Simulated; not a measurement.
# ScCuO2 (database structure): how the settings move a single-point run

Question: which choices in the input matter for ScCuO2 (database structure)?

Program: an electronic-structure code. Level of theory: reference: DFT r2SCAN+U, plane waves, PAW, scalar-relativistic, collinear spin. These are calculated values, not measurements.

1 further run of the same task is left out (it didn't finish).

## Step 1: The starting structure

The structure is hexagonal, space group P6_3/mmc (No. 194). The conventional cell has a = 3.242 Å, b = 3.242 Å, c = 11.497 Å, α = 90.00°, β = 90.00°, γ = 120.00°. Around Cu (site symmetry -6m2) lie 2 O at 1.85 Å. Sc (site symmetry -3m) has 6 O at 2.14 Å as nearest neighbours. O (site symmetry 3m) is surrounded by 1 Cu at 1.85 Å and 3 Sc at 2.14 Å.

As a file:

```xyz
8
Lattice="3.2418 0.0000 0.0000 -1.6209 2.8075 0.0000 0.0000 0.0000 11.4970" Properties=species:S:1:pos:R:3 pbc="T T T"
Cu   -0.0002    1.8717    2.8742
Cu    1.6207    0.9357    8.6227
Sc    0.0000    0.0000    0.0000
Sc    0.0000    0.0000    5.7485
O    -0.0002    1.8717    1.0284
O     1.6207    0.9357    6.7769
O    -0.0002    1.8717    4.7201
O     1.6209    0.9360   10.4686
```

## Step 2: Reference

Contents of input.yaml:

```yaml
crystal:
  lattice:
    - [3.2417729, 0.0, 0.0]
    - [-1.62088645, 2.80745355, 0.0]
    - [0.0, 0.0, 11.49698529]
  atoms:
    - { symbol: Cu, position: [0.3333, 0.6667, 0.25] }
    - { symbol: Cu, position: [0.6666, 0.3333, 0.75] }
    - { symbol: Sc, position: [0.0, 0.0, 0.0] }
    - { symbol: Sc, position: [0.0, 0.0, 0.5] }
    - { symbol: O, position: [0.3333, 0.6667, 0.08945] }
    - { symbol: O, position: [0.6666, 0.3333, 0.58945] }
    - { symbol: O, position: [0.3333, 0.6667, 0.41055] }
    - { symbol: O, position: [0.6667, 0.3334, 0.91055] }
kpoints:
  mp_grid: { grid: [6, 6, 2], shift: [0, 0, 0] }
magnetization:
  spin_polarized: true
scf:
  occupations: { method: gaussian, width: 0.0177 }
hamiltonian:
  pseudopotentials: { kind: paw }
  xc: r2scan
  hubbard:
    projectors: all-electron-ortho-atomic
    sites: [{ species: Cu, l: d, u: 5.96, j: 0.83 }]
basis:
  ecutwfc: 500
output:
  forces: true
  stress: true
  eigenvalues: true
```

Command:

```
> dft run input.yaml --threads 1 --pin off --max-ram 2560MiB --backend cpu --events-out ev --progress --plain --runs-dir out
```

## Step 3: Variant: mixing.algorithm anderson, mixing.beta 0.5

Edit input.yaml of step 2 so:

```diff
@@ -20,2 +20,3 @@
   occupations: { method: gaussian, width: 0.0177 }
+  mixing: { algorithm: anderson, beta: 0.5 }
 hamiltonian:
```

## Step 4: Variant: xc_grid 3

Edit input.yaml of step 2 so:

```diff
@@ -28,2 +28,3 @@
   ecutwfc: 500
+  xc_grid: 3
 output:
```

## Step 5: Variant: dr2_threshold 1.0e-08, hubbard.sites [{species: Cu, l: d, u_eff: 4.0}], hubbard.double_counting fll, projectors left out

Edit input.yaml of step 2 so:

```diff
@@ -20,2 +20,3 @@
   occupations: { method: gaussian, width: 0.0177 }
+  convergence: { dr2_threshold: 1.0e-08 }
 hamiltonian:
@@ -23,5 +24,3 @@
   xc: r2scan
-  hubbard:
-    projectors: all-electron-ortho-atomic
-    sites: [{ species: Cu, l: d, u: 5.96, j: 0.83 }]
+  hubbard: { sites: [{ species: Cu, l: d, u_eff: 4.0 }], double_counting: fll }
 basis:
@@ -32 +31,5 @@
   eigenvalues: true
+  write_density: true
+  write_potential: true
+  elf: true
+  volumetric_format: npy
```

What does the calculation give? Wanted: for each run, ending; energy change; pressure; gap; force.

The runs gave:

| run | ending | energy change | pressure (GPa) | gap (eV) | force (eV/Å) | cycles | time |
| --- | --- | --- | --- | --- | --- | --- | --- |
| reference | converged | 0 | -3.0 | 3.43 | 0.38 | 12 | 60 s |
| 1: mixing.algorithm anderson, mixing.beta 0.5 | converged | 0.0 meV/atom | -3.0 | 3.43 | 0.38 | 13 | 45 s |
| 2: xc_grid 3 | converged | 0.0 meV/atom | -3.0 | 3.43 | 0.38 | 12 | 38 s |
| 3: dr2_threshold 1.0e-08, hubbard.sites [{species: Cu, l: d, u_eff: 4.0}], hubbard.double_counting fll, projectors left out | converged | -35.0 meV/atom (U changed: no physical gain or loss) | -3.4 | 3.23 | 0.26 | 14 | 54 s |

Times don't compare one to one where runs were asked for different outputs or read a saved state (see the inputs); cycles may leave out searches for a lower state.

Residual by cycle in the longest SCF loop of each run; runs are numbered as in the table. The quantity is the density residual dr2, in eV.

| cycle | reference | run 1 | run 2 | run 3 |
| --- | --- | --- | --- | --- |
| 1 | 3.77 | 3.77 | 3.77 | 3.56 |
| 2 | 0.859 | 0.976 | 0.859 | 0.823 |
| 3 | 0.434 | 0.355 | 0.434 | 0.451 |
| 5 | 0.00594 | 0.054 | 0.00594 | 0.00664 |
| 6 | 0.0248 | 0.0202 | 0.0248 | 0.0361 |
| 7 | 0.00185 | 0.00102 | 0.00185 | 0.00143 |
| 8 | 2.4e-4 | 0.00172 | 2.4e-4 | 3.0e-4 |
| 9 | 4.9e-5 | 7.9e-5 | 4.9e-5 | 3.2e-5 |
| 10 | 1.9e-6 | 2.1e-5 | 1.9e-6 | 2.6e-6 |
| 12 | 1.2e-8 | 1.3e-6 | 1.2e-8 | 1.3e-8 |
| 13 | - | 9.2e-9 | - | 2.6e-8 |
| 14 | - | - | - | 2.3e-9 |

What this shows: Of the converged runs whose energies compare with the reference's, none moves it noticeably. A changed U is a change of model: its shifts are not errors of convergence.

Time and hardware: 5 timed runs behind this (inputs of 8 atoms; 1 unconverged or failed) lasted 27 to 60 s of wall time each (median 45 s), on one thread of Intel Xeon Platinum 8488C (Sapphire Rapids). The hosts were shared, and the program was a development build.
